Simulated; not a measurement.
# ZrIr: energy and pressure over a range of volumes

An exercise on one series of results from a longer session: the logs are not shown, and one member is left open.

Method: DFT PBEsol, scalar-relativistic.

**The structure to begin with**

It takes space group Pm-3m (No. 221, cubic). Conventional cell: a = 3.317 Å, b = 3.317 Å, c = 3.317 Å, α = 90.00°, β = 90.00°, γ = 90.00°. Around Zr (site symmetry m-3m) lie 8 Ir at 2.87 Å. Ir (site symmetry m-3m) is surrounded by 8 Zr at 2.87 Å.

As a file:

```xyz
2
Lattice="3.3173 0.0000 0.0000 0.0000 3.3173 0.0000 0.0000 0.0000 3.3173" Properties=species:S:1:pos:R:3 pbc="T T T"
Zr    1.6587    1.6587    1.6587
Ir    0.0000    0.0000    0.0000
```

The cell is one relaxed in the Materials Project, used as it stands.

Atoms are numbered in the order of the input: Zr1, Ir2.

Set-up of the first run:

input.yaml reads:

```yaml
crystal:
  lattice:
    - [3.2724957202, 0.0, 0.0]
    - [0.0, 3.2724957202, 0.0]
    - [0.0, 0.0, 3.2724957202]
  atoms:
    - { symbol: Zr, position: [0.5, 0.5, 0.5] }
    - { symbol: Ir, position: [0.0, 0.0, 0.0] }
kpoints:
  mp_grid: { grid: [12, 12, 12] }
scf:
  occupations: { method: fermi_dirac, width: 0.05 }
hamiltonian:
  xc: pbesol
  pseudopotentials: { kind: all_electron, lapw: { basis_error: 0.001 } }
output:
  forces: true
  stress: true
  eigenvalues: true
```

Among the steps run: Volume × 0.96, LAPW; Volume × 0.96, PAW; Volume × 0.96, crystal datasets; Volume × 0.98, LAPW; Volume × 0.98, PAW; Volume × 1.02, LAPW; Volume × 1.02, PAW; Volume × 1.04, LAPW; Volume × 1.04, PAW; Volume × 1.04, crystal datasets.

One table of the session follows, with a row left open; its other results are not shown here.

```
          method  volume (Å³/atom)  pressure (GPa)
            LAPW            17.523           -1.00
            LAPW            17.888           -5.00
            LAPW            18.253           -8.57
            LAPW            18.618          -11.76
            LAPW            18.983          -14.61
             PAW            17.523           -1.00
             PAW            17.888           -5.00
             PAW            18.253           -8.57
             PAW            18.618          -11.76
             PAW            18.983          -14.61
crystal datasets            17.523           -1.00
crystal datasets            18.253               ?
crystal datasets            18.983          -14.61
```

Estimate the missing values for crystal datasets, 18.253.

**Answer.** pressure (GPa): -8.56. In the column «pressure (GPa)» it lies between PAW, 18.253 (-8.57) and LAPW, 17.888 (-5.00).

Caveats from the session: Warnings in the runs' records: gradients without spin orbit, crystal datasets made.

Run times: 13 timed runs behind this (inputs of 2 atoms) took 3 to 24 s of wall time each (median 11 s), on one thread (processor not recorded). The program was a development build.
